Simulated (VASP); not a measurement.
# TiO (P-62m) in VASP: a series of runs

The runs below take TiO through atomic charges, electron localisation function, single point, with PBE+TS-HI+U, vdW-DF-cx, RPBE.

Program: VASP 6.6.1. These are calculated values, not measurements. Logs are shortened: lines on timing, memory, paths and dates and some standing lists are left out, and cuts for length are marked.

## (1) Starting point

It takes space group P-62m (No. 189, hexagonal). Conventional cell: a = 4.989 Å, b = 4.989 Å, c = 2.873 Å, α = 90.00°, β = 90.00°, γ = 120.00°. Around Ti (site symmetry -62m) lie 3 O at 1.97 Å. Ti (site symmetry -6) has 6 O at 2.10 Å as nearest neighbours. Around O (site symmetry m2m) lie 5 Ti at 1.97 to 2.10 Å.

The cell comes from a database or a generator and needn't be the stable form of this composition.

## (2) Atomic charges, PBE+TS-HI+U (volume scaled by 1.04)

Contents of INCAR:

```
SYSTEM = TiO
PREC = Medium ; ENCUT = 520
EDIFF = 1E-6 ; ISMEAR = 1
SIGMA = 0.01 ; LREAL = .FALSE.
LASPH = .TRUE. ; NELM = 60
ALGO = Normal ; ISIF = 2
LWAVE = .FALSE. ; LCHARG = .FALSE.
LMAXMIX = 4 ; LDAU = .TRUE.
LDAUTYPE = 2 ; LDAUL = 2 -1
LDAUU = 1 0 ; LDAUJ = 0 0
LDAUPRINT = 1 ; GGA = PE
IVDW = 21 ; LORBIT = 11
```

Contents of KPOINTS:

```
regular mesh
0
G
  6 6 9
  0 0 0
```

Contents of POSCAR:

```
TiO
1.0
    5.0547411927      0.0000000000      0.0000000000
   -2.5273705963      4.3775342825      0.0000000000
    0.0000000000      0.0000000000      2.9111245319
Ti O
3 3
Direct
    0.0000000000      0.0000000000      0.0000000000
    0.3333333333      0.6666666667      0.5000000000
    0.6666666667      0.3333333333      0.5000000000
    0.0000000000      0.3944407600      0.0000000000
    0.3944407600      0.0000000000      0.0000000000
    0.6055592400      0.6055592400      0.0000000000
```

Potentials or basis: VASP PAW PBE potentials, release 64 (Ti_sv, O).

Run with:

```bash
$ cat potpaw_PBE.64/Ti_sv/POTCAR potpaw_PBE.64/O/POTCAR > POTCAR
$ mpirun -np 1 vasp_std > vasp.out
```

OUTCAR:

```text
SYSTEM = TiO
   PREC = Medium
   ENCUT = 520
   EDIFF = 1E-6
   ISMEAR = 1
   LREAL = .FALSE.
   LASPH = .TRUE.
   NELM = 60
   ISIF = 2
   GGA = PE
   IVDW = 21
   LORBIT = 11
  IVDW =  21

 ion  position               nearest neighbor table
   1  0.000  0.000  0.000-   5 1.99   4 1.99   6 1.99
   2  0.333  0.667  0.500-   5 2.13   5 2.13   4 2.13   4 2.13   6 2.13   6 2.13   3 2.92   3 2.92
                             3 2.92
   3  0.667  0.333  0.500-   4 2.13   4 2.13   5 2.13   5 2.13   6 2.13   6 2.13   2 2.92   2 2.92
                             2 2.92
   4  0.000  0.394  0.000-   1 1.99   3 2.13   3 2.13   2 2.13   2 2.13
   5  0.394  0.000  0.000-   1 1.99   2 2.13   2 2.13   3 2.13   3 2.13
   6  0.606  0.606  0.000-   1 1.99   2 2.13   2 2.13   3 2.13   3 2.13

  LATTYP: Found a hexagonal cell.
 ALAT       =     5.0547411927
 C/A-ratio  =     0.5759196012

  Lattice vectors:

 A1 = (   5.0547411927,   0.0000000000,   0.0000000000)
 A2 = (  -2.5273705963,   4.3775342825,   0.0000000000)
 A3 = (   0.0000000000,   0.0000000000,   2.9111245319)

Analysis of symmetry for initial positions (statically):
=====================================================================
 Subroutine PRICEL returns:
 Original cell was already a primitive cell.

 Routine SETGRP: Setting up the symmetry group for a
 hexagonal supercell.

 Subroutine GETGRP returns: Found 12 space group operations
 (whereof 12 operations were pure point group operations)
 out of a pool of 24 trial point group operations.

The static configuration has the point symmetry D_3h.

Analysis of symmetry for dynamics (positions and initial velocities):
=====================================================================
 Subroutine PRICEL returns:
 Original cell was already a primitive cell.

 Routine SETGRP: Setting up the symmetry group for a
 hexagonal supercell.

 Subroutine GETGRP returns: Found 12 space group operations
 (whereof 12 operations were pure point group operations)
 out of a pool of 24 trial point group operations.

The dynamic configuration has the point symmetry D_3h.

 Subroutine INISYM returns: Found 12 space group operations
 (whereof 12 operations are pure point group operations),
 and found     1 'primitive' translations

----------------------------------------------------------------------------------------

                                     Primitive cell

  volume of cell :      64.4153

  direct lattice vectors                    reciprocal lattice vectors
     5.054741193  0.000000000  0.000000000     0.197834065  0.114219551  0.000000000
    -2.527370596  4.377534283  0.000000000     0.000000000  0.228439102  0.000000000
     0.000000000  0.000000000  2.911124532     0.000000000  0.000000000  0.343509867

  length of vectors
     5.054741193  5.054741193  2.911124532     0.228439102  0.228439102  0.343509867

  position of ions in fractional coordinates (direct lattice)
     0.000000000  0.000000000  0.000000000
     0.333333333  0.666666667  0.500000000
     0.666666667  0.333333333  0.500000000
     0.000000000  0.394440760  0.000000000
     0.394440760  0.000000000  0.000000000
     0.605559240  0.605559240  0.000000000

  ion indices of the primitive-cell ions
   primitive index   ion index
                 1           1
                 2           2
                 3           3
                 4           4
                 5           5
                 6           6

----------------------------------------------------------------------------------------

 KPOINTS: regular mesh

Automatic generation of k-mesh.
 Grid dimensions read from file:
 generate k-points for:    6    6    9

 Generating k-lattice:

  Cartesian coordinates                     Fractional coordinates (reciprocal lattice)
     0.032972344  0.019036592  0.000000000     0.166666667  0.000000000  0.000000000
     0.000000000  0.038073184  0.000000000     0.000000000  0.166666667  0.000000000
     0.000000000  0.000000000  0.038167763     0.000000000  0.000000000  0.111111111

  Length of vectors
     0.038073184  0.038073184  0.038167763

  Shift w.r.t. Gamma in fractional coordinates (k-lattice)
     0.000000000  0.000000000  0.000000000

 Subroutine IBZKPT returns following result:
 ===========================================

 Found     35 irreducible k-points:

 Following reciprocal coordinates:
            Coordinates               Weight
  0.000000  0.000000  0.000000      1.000000
  0.166667  0.000000  0.000000      6.000000
  0.333333 -0.000000  0.000000      6.000000
  0.500000  0.000000  0.000000      3.000000
  0.166667  0.166667  0.000000      6.000000
  0.333333  0.166667  0.000000     12.000000
[... 16 lines left out ...]
  0.166667  0.000000  0.333333     12.000000
  0.333333 -0.000000  0.333333     12.000000
 [... further k-points ...]
   k-points           NKPTS =     35   k-points in BZ     NKDIM =     35   number of bands    NBANDS=     32
   number of dos      NEDOS =    301   number of ions     NIONS =      6
   total plane-waves  NPLWV =  12544
   dimension x,y,z NGX =    28 NGY =   28 NGZ =   16
   dimension x,y,z NGXF=    40 NGYF=   40 NGZF=   24
   ions per type =               3   3
   NGX,Y,Z   is equivalent  to a cutoff of   9.21,  9.21,  9.14 a.u.
   NGXF,Y,Z  is equivalent  to a cutoff of  13.16, 13.16, 13.71 a.u.
 SYSTEM =  TiO
   PREC   = medium    normal or accurate (medium, high low for compatibility)
   ISTART =      0    job   : 0-new  1-cont  2-samecut
   ICHARG =      2    charge: 1-file 2-atom 10-const
   ISPIN  =      1    spin polarized calculation?
   LNONCOLLINEAR =      F non collinear calculations
   LSORBIT =      F    spin-orbit coupling
   LASPH  =      T    aspherical Exc in radial PAW
   ENCUT  =  520.0 eV  38.22 Ry    6.18 a.u.   9.40  9.40  5.41*2*pi/ulx,y,z
   NELM   =     60;   NELMIN=  2; NELMDL= -5     # of ELM steps
   EDIFF  = 0.1E-05   stopping-criterion for ELM
   LREAL  =      F    real-space projection
   EDIFFG = 0.1E-04   stopping-criterion for IOM
   NSW    =      0    number of steps for IOM
   IBRION =     -1    ionic relax: 0-MD 1-quasi-New 2-CG
   NFREE  =      0    steps in history (QN), initial steepest desc. (CG)
   ISIF   =      2    stress and relaxation
   ISYM   =      2    0-nonsym 1-usesym 2-fastsym
   POTIM  = 0.5000    time-step for ionic-motion
   TEBEG  =    0.0;   TEEND  =   0.0 temperature during run
   PSTRESS=    0.0 pullay stress
   NELECT =      54.0000    total number of electrons
   NUPDOWN=      -1.0000    fix difference up-down
   EMIN   =  10.00;   EMAX   =-10.00  energy-range for DOS
   EFERMI =   0.00;   METHOD = LEGACY
   ISMEAR =     1;   SIGMA  =   0.01  broadening in eV -4-tet -1-fermi 0-gaus
   EFERMI_NEDOS =   21; number of points for ismear=-14 and -15
   IALGO  =     38    algorithm
   IMIX   =      4    mixing-type and parameters
     AMIX     =   0.40;   BMIX     =  1.00
     AMIX_MAG =   1.60;   BMIX_MAG =  1.00
  volume/ion in A,a.u.               =      10.74        72.45
  Fermi-wavevector in a.u.,A,eV,Ry     =   1.543629  2.917036 32.419843  2.382791
  Thomas-Fermi vector in A             =   2.649265
   LORBIT       =     11    0 simple, 1 ext, 2 COOP (PROOUT), +10 PAW based schemes
 LDA+U is selected, type is set to LDAUTYPE =  2
   angular momentum for each species LDAUL =     2   -1
   U (eV)           for each species LDAUU =   1.0  0.0
   J (eV)           for each species LDAUJ =   0.0  0.0
   GGA     = PE    functional components
   LHFCALC =     F    Hartree Fock is set to
   AEXX    =    0.0000 exact exchange contribution
   IVDW    =    21    specifies the selected vdW correction
   LEPSILON=     F    determine dielectric tensor
   LRPA    =     F    only Hartree local field effects (RPA)
 non-spin polarized calculation
 Methfessel and Paxton  Order N= 1 SIGMA  =   0.01
  energy-cutoff  :      520.00
  volume of cell :       64.42
 maximum number of plane-waves:      1757
   NGX = 19   NGY = 19   NGZ = 11

 number of electron      53.9999601 magnetization

 Free energy of the ion-electron system (eV)
  ---------------------------------------------------
  ext. energy  EPLUGINS =         0.00000000
  ---------------------------------------------------
  free energy    TOTEN  =       -63.23322329 eV

  energy without entropy =      -63.23320587  energy(sigma->0) =      -63.23321748

atom =   1  type =  1  l = 2

 onsite density matrix

spin component  1

  0.1668 -0.0000 -0.0000 -0.0000  0.0000
 -0.0000  0.1828  0.0000  0.0000 -0.0000
 -0.0000  0.0000  0.2717  0.0000  0.0000
 -0.0000  0.0000  0.0000  0.1828 -0.0000
  0.0000 -0.0000  0.0000 -0.0000  0.1668
[... 77 lines left out ...]
  o =  0.1230  v =  0.0000 -0.3180  0.0000  0.9481  0.0000  0.0000  0.0000  0.0000  0.0000  0.0000      0.0000  0.0000  0.0000  0.0000  0.0000  0.0000  0.0000  0.0000  0.0000  0.0000
  o =  0.1230  v =  0.0000  0.0000  0.0000  0.0000  0.0000  0.0000 -0.3180  0.0000  0.9481  0.0000      0.0000  0.0000  0.0000  0.0000  0.0000  0.0000  0.0000  0.0000  0.0000  0.0000
  o =  0.1230  v =  0.0000 -0.9481  0.0000 -0.3180  0.0000  0.0000  0.0000  0.0000  0.0000  0.0000      0.0000  0.0000  0.0000  0.0000  0.0000  0.0000  0.0000  0.0000  0.0000  0.0000
  o =  0.1230  v =  0.0000  0.0000  0.0000  0.0000  0.0000  0.0000 -0.9481  0.0000 -0.3180  0.0000      0.0000  0.0000  0.0000  0.0000  0.0000  0.0000  0.0000  0.0000  0.0000  0.0000
  o =  0.2163  v =  0.0000  0.0000  0.0000  0.0000  0.0000 -0.9887  0.0000 -0.0000 -0.0000  0.1498      0.0000  0.0000  0.0000  0.0000  0.0000  0.0000  0.0000  0.0000  0.0000  0.0000
  o =  0.2163  v = -0.9887  0.0000 -0.0000 -0.0000  0.1498  0.0000  0.0000  0.0000  0.0000  0.0000      0.0000  0.0000  0.0000  0.0000  0.0000  0.0000  0.0000  0.0000  0.0000  0.0000
  o =  0.2163  v =  0.0000  0.0000  0.0000  0.0000  0.0000 -0.1498 -0.0000  0.0000  0.0000 -0.9887      0.0000  0.0000  0.0000  0.0000  0.0000  0.0000  0.0000  0.0000  0.0000  0.0000
  o =  0.2163  v = -0.1498 -0.0000  0.0000  0.0000 -0.9887  0.0000  0.0000  0.0000  0.0000  0.0000      0.0000  0.0000  0.0000  0.0000  0.0000  0.0000  0.0000  0.0000  0.0000  0.0000
  o =  0.2855  v = -0.0000  0.0000  1.0000 -0.0000  0.0000  0.0000  0.0000  0.0000  0.0000  0.0000      0.0000  0.0000  0.0000  0.0000  0.0000  0.0000  0.0000  0.0000  0.0000  0.0000
  o =  0.2855  v =  0.0000  0.0000  0.0000  0.0000  0.0000 -0.0000  0.0000  1.0000 -0.0000  0.0000      0.0000  0.0000  0.0000  0.0000  0.0000  0.0000  0.0000  0.0000  0.0000  0.0000

 number of electron      53.9999649 magnetization

 Free energy of the ion-electron system (eV)
  ---------------------------------------------------
  ext. energy  EPLUGINS =         0.00000000
  ---------------------------------------------------
  free energy    TOTEN  =       -51.46797321 eV

  energy without entropy =      -51.46795132  energy(sigma->0) =      -51.46796591

 E-fermi :  10.2591     XC(G=0): -12.2600

 val. band max:       10.2531582659   @ k =   0.1667   0.0000   0.1111
 cond. band min:      10.3152716737   @ k =   0.1667   0.0000   0.0000
 fundamental gap:      0.0621134078
 Fermi energy:        10.2590842742

 k-point     1 :       0.0000    0.0000    0.0000
  band No.  band energies     occupation
      1     -48.2963      2.00000
      2     -48.2302      2.00000
      3     -47.8042      2.00000
      4     -24.7024      2.00000
      5     -24.7023      2.00000
      6     -24.4520      2.00000
[... 829 lines left out ...]
     31      11.6020      0.00000
     32      11.6884      0.00000

 [... further k-points ...]

------------------------ aborting loop because EDIFF is reached ----------------------------------------

  Hirshfeld charges:
            ion         q(e)
   ------------------------------
      1     Ti          0.303
      2     Ti          0.396
      3     Ti          0.396
      4     O          -0.365
      5     O          -0.365
      6     O          -0.365

  Tkatchenko/Scheffler method for vdW energy calculation

  Number of pair interactions contributing to vdW energy:  170916

  Edisp (eV):   -1.72035

  FORCE on cell =-STRESS in cart. coord.  units (eV):
  Direction    XX          YY          ZZ          XY          YZ          ZX
  --------------------------------------------------------------------------------------
  -------------------------------------------------------------------------------------
  Total      -1.61713    -1.61713    -2.26737    -0.00000     0.00000     0.00000
  in kB     -40.22229   -40.22229   -56.39547    -0.00000     0.00000     0.00000
  external pressure =      -45.61 kB  Pullay stress =        0.00 kB

 VOLUME and BASIS-vectors are now :
 -----------------------------------------------------------------------------
  energy-cutoff  :      520.00
  volume of cell :       64.42
      direct lattice vectors                 reciprocal lattice vectors
     5.054741193  0.000000000  0.000000000     0.197834065  0.114219551  0.000000000
    -2.527370596  4.377534283  0.000000000     0.000000000  0.228439102  0.000000000
     0.000000000  0.000000000  2.911124532     0.000000000  0.000000000  0.343509867

 POSITION                                       TOTAL-FORCE (eV/Angst)
 -----------------------------------------------------------------------------------
      0.00000      0.00000      0.00000         0.000000      0.000000      0.000000
     -0.00000      2.91836      1.45556         0.000000      0.000000      0.000000
      2.52737      1.45918      1.45556         0.000000      0.000000      0.000000
     -0.99690      1.72668      0.00000         0.012939     -0.022412     -0.000000
      1.99380      0.00000      0.00000        -0.025879      0.000000      0.000000
      1.53047      2.65086      0.00000         0.012939      0.022412      0.000000
 -----------------------------------------------------------------------------------
    total drift:                               -0.000065     -0.000112      0.000066

  FREE ENERGIE OF THE ION-ELECTRON SYSTEM (eV)
  ---------------------------------------------------
  free  energy   TOTEN  =       -53.1883264758 eV

  energy  without entropy=      -53.1883045870  energy(sigma->0) =      -53.18831918

 total charge

# of ion       s       p       d       tot
------------------------------------------
    1        2.188   6.159   1.916  10.263
    2        2.152   6.163   1.902  10.218
    3        2.152   6.163   1.902  10.218
    4        1.558   3.510   0.000   5.068
    5        1.558   3.510   0.000   5.068
    6        1.558   3.510   0.000   5.068
--------------------------------------------------
tot         11.167  29.015   5.721  45.903
```

Run time: 2 min. Hardware: 1 thread of Intel Xeon Platinum 8175M at 2.50GHz (Skylake/Cascade Lake), shared host; peak memory 0.16 GiB.

These settings aren't checked as converged (typed here: ISMEAR = 1; SIGMA = 0.01; PREC = Medium): the numbers below hold their error.

Results:

```yaml
Free_energy: -53.1883 eV
Pressure: -4.6 GPa
Largest_force: 0.026 eV/Å
Band_gap_on_the_k_mesh: none (metal or under the smearing width)
Valence_electrons_inside_the_program's_atomic_spheres: Ti 10.26, 10.22; O 5.07
Hirshfeld_charges: Ti +0.30, +0.40; O -0.36 e
Dispersion_energy_per_atom: -0.287 eV
```

Caveat: U without spin polarisation on a metal has little footing; pairwise dispersion overbinds metals, which lowers pressure and volume.

## (3) Electron localisation function, vdW-DF-cx

Contents of INCAR:

```
PREC = Accurate ; ENCUT = 520
EDIFF = 1E-6 ; ISMEAR = 0
SIGMA = 0.01 ; LREAL = F
LASPH = T ; NELM = 60
ALGO = Normal ; ISIF = 2
LWAVE = F ; LCHARG = T
GGA = CX ; LUSE_VDW = T
AGGAC = 0.0 ; LELF = T
```

Contents of KPOINTS:

```
regular mesh
0
Gamma
  6 6 9
```

POSCAR, as its differences from that of step 2:

```diff
@@ -1,6 +1,6 @@
 TiO
-1.0
-    5.0547411927      0.0000000000      0.0000000000
-   -2.5273705963      4.3775342825      0.0000000000
-    0.0000000000      0.0000000000      2.9111245319
+4.9891
+    0.999997549057      0.000000000000      0.000000000000
+   -0.499998774528      0.866023281213      0.000000000000
+    0.000000000000      0.000000000000      0.575918189653
 Ti O
```

Potentials or basis: VASP PAW PBE potentials, release 64 (Ti_sv, O).

Run with:

```bash
$ cat potpaw_PBE.64/Ti_sv/POTCAR potpaw_PBE.64/O/POTCAR > POTCAR
$ mpirun -np 1 vasp_std > vasp.out
```

Wall time 3.2 min (1 thread of Intel Xeon Platinum 8175M at 2.50GHz (Skylake/Cascade Lake), shared host); peak memory 0.44 GiB.

It converged, with:

```yaml
Free_energy: -41.8523 eV
Pressure: -3.3 GPa
Largest_force: 0.018 eV/Å
Band_gap_on_the_k_mesh: none (metal or under the smearing width)
```

Forces on the atoms (eV/Å):
```
Ti   0.000  0.000  0.000
Ti   0.000  0.000  0.000
Ti   0.000  0.000  0.000
O   -0.009  0.015  0.000
O    0.018  0.000  0.000
O   -0.009 -0.015  0.000
```

Stress tensor (GPa, compression positive):
```
-2.81  0.00  0.00
 0.00 -2.81  0.00
 0.00  0.00 -4.31
```

Levels at points of the mesh, in eV from the Fermi level:
```csv
k point,band 25,band 26,band 27,band 28,band 29,band 30
"(0.00, 0.00, 0.00)",-3.38,-0.81,-0.79,-0.79,0.35,0.35
"(0.50, 0.00, 0.00)",-2.48,-2.03,-1.74,0.39,0.95,1.12
```

Caveat: the PAW data sets were made with another functional, which shifts forces and pressure a little; semilocal functionals often make such compounds metallic where correlation or magnetic order opens a gap, which also shifts bond lengths.

## (4) Single point, RPBE

Contents of INCAR:

```
SYSTEM = TiO
PREC = Accurate ; ENCUT = 550
EDIFF = 1E-7 ; ISMEAR = 0
SIGMA = 0.1 ; LREAL = .FALSE.
LASPH = .TRUE. ; NELM = 100
ALGO = Fast ; ISIF = 2
LWAVE = .FALSE. ; LCHARG = .FALSE.
GGA = RP
```

Contents of KPOINTS:

```
Automatic mesh
0
G
  6 6 9
  0 0 0
```

Contents of POSCAR:

```
TiO
1.0
    4.9890877720      0.0000000000      0.0000000000
   -2.4945438860      4.3206767523      0.0000000000
    0.0000000000      0.0000000000      2.8733134400
Ti O
3 3
Cartesian
    0.0000000000      0.0000000000      0.0000000000
   -0.0000000002      2.8804511683      1.4366567200
    2.4945438862      1.4402255840      1.4366567200
   -0.9839497862      1.7042510219      0.0000000000
    1.9678995725      0.0000000000      0.0000000000
    1.5105940998      2.6164257304      0.0000000000
```

Potentials or basis: VASP PAW PBE potentials, release 64 (Ti_sv_GW, O_GW).

Run with:

```bash
$ cat potpaw_PBE.64/Ti_sv_GW/POTCAR potpaw_PBE.64/O_GW/POTCAR > POTCAR
$ mpirun -np 1 vasp_std > vasp.out
```

Wall time 3.4 min (1 thread of Intel Xeon 6975P-C (Granite Rapids), shared host); peak memory 0.24 GiB.

The run converged. Its results:

```
Free energy            : -57.6523 eV
Pressure               : 6.3 GPa
Largest force          : 0.004 eV/Å
Band gap on the k mesh : none (metal or under the smearing width)
```

Forces on the atoms (eV/Å):
```
Ti   0.000  0.000  0.000
Ti   0.000  0.000  0.000
Ti   0.000  0.000  0.000
O    0.002 -0.003  0.000
O   -0.004  0.000  0.000
O    0.002  0.003  0.000
```

Stress tensor (GPa, compression positive):
```
6.55 0.00 0.00
0.00 6.55 0.00
0.00 0.00 5.84
```

Levels at points of the mesh, in eV from the Fermi level:
```
           k point  band 25  band 26  band 27  band 28  band 29  band 30
(0.00, 0.00, 0.00)    -3.45    -0.85    -0.82    -0.82     0.34     0.35
(0.50, 0.00, 0.00)    -2.54    -2.06    -1.77     0.35     0.93     1.09
```

Caveat: the PAW data sets were made with another functional, which shifts forces and pressure a little; semilocal functionals often make such compounds metallic where correlation or magnetic order opens a gap, which also shifts bond lengths.
